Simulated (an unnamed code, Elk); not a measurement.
## Do Elk and the unnamed code agree on CdS (F-43m)?

```yaml
crystal:
  lattice:
    - [0.00000, 2.91650, 2.91650]
    - [2.91650, 0.00000, 2.91650]
    - [2.91650, 2.91650, 0.00000]
  atoms:
    - { symbol: Cd, position: [0.00000, 0.00000, 0.00000] }
    - { symbol: S, position: [0.75000, 0.75000, 0.75000] }
```

Cell and positions are as listed in the database, not relaxed. Both programs use LDA, scalar-relativistic bands, a 8×8×8 mesh for the density and a 16×16×16 mesh for the levels. Elk 11.2.3 with local patches: APW+lo, RKmax 7.5, extra and conduction local orbitals on the fine mesh. The unnamed code: LAPW with a basis error target of 1 meV/atom.

(1) Elk gives a gap of 0.858 eV and a least direct gap of 0.858 eV on the mesh. What does the unnamed code give?

(2) How do the interband spectra along x compare, as means of ε₂ over windows of 3 eV (independent particles; Gaussian lines of σ = 0.15 eV in the unnamed code, Lorentzian lines of half width 0.11 eV in Elk)?

(3) How do the band masses at Γ compare (mₑ, negative for holes; Cartesian directions; Elk from fits to levels on short lines; the unnamed code from band slopes)?

Results:

(1) 0.862 and 0.862 eV: differences of 4 and 4 meV.

(2) 

```json
{"window (eV)": "3 to 6", "Elk": "5.68", "unnamed code": "5.89", "unnamed code/Elk": "1.04"}
{"window (eV)": "6 to 9", "Elk": "5.91", "unnamed code": "6.05", "unnamed code/Elk": "1.02"}
{"window (eV)": "9 to 12", "Elk": "1.72", "unnamed code": "1.68", "unnamed code/Elk": "0.98"}
{"window (eV)": "12 to 15", "Elk": "0.99", "unnamed code": "0.97", "unnamed code/Elk": "0.98"}
{"window (eV)": "15 to 18", "Elk": "0.57", "unnamed code": "0.55", "unnamed code/Elk": "0.98"}
{"window (eV)": "18 to 21", "Elk": "0.49", "unnamed code": "0.49", "unnamed code/Elk": "0.99"}
{"window (eV)": "21 to 24", "Elk": "0.35", "unnamed code": "0.35", "unnamed code/Elk": "0.98"}
```

Lorentzian tails move some weight between windows, most of all next to a gap or a strong peak.

(3) 

```json
{"side": "conduction", "direction": "100", "branch from the edge": "1", "Elk": "0.098", "unnamed code": "0.0978"}
{"side": "conduction", "direction": "110", "branch from the edge": "1", "Elk": "0.0979", "unnamed code": "0.0978"}
{"side": "conduction", "direction": "111", "branch from the edge": "1", "Elk": "0.0978", "unnamed code": "0.0978"}
```

Further branches (9) aren't compared: Elk's levels there step or bend so that two fits differ by over 2.5 %, or its lines don't pass them; those are likely the poorer matches.

Limits of these numbers: no spin-orbit coupling on heavy atoms; semilocal gaps are low, and what follows the gap (onsets, screening, light masses) shifts with it; filled d bands lie too high at this level, so their transitions start too early; without spin-orbit coupling, bands that meet at the valence top are not the light and heavy holes of experiment.

Cost (inputs of 2 atoms), wall time on one thread of Intel Xeon 6975P-C (Granite Rapids): LDA band structure in the unnamed code, 68 s. The times give a sense of scale. The hosts were shared, so the times are rough. The unnamed code was a development build.
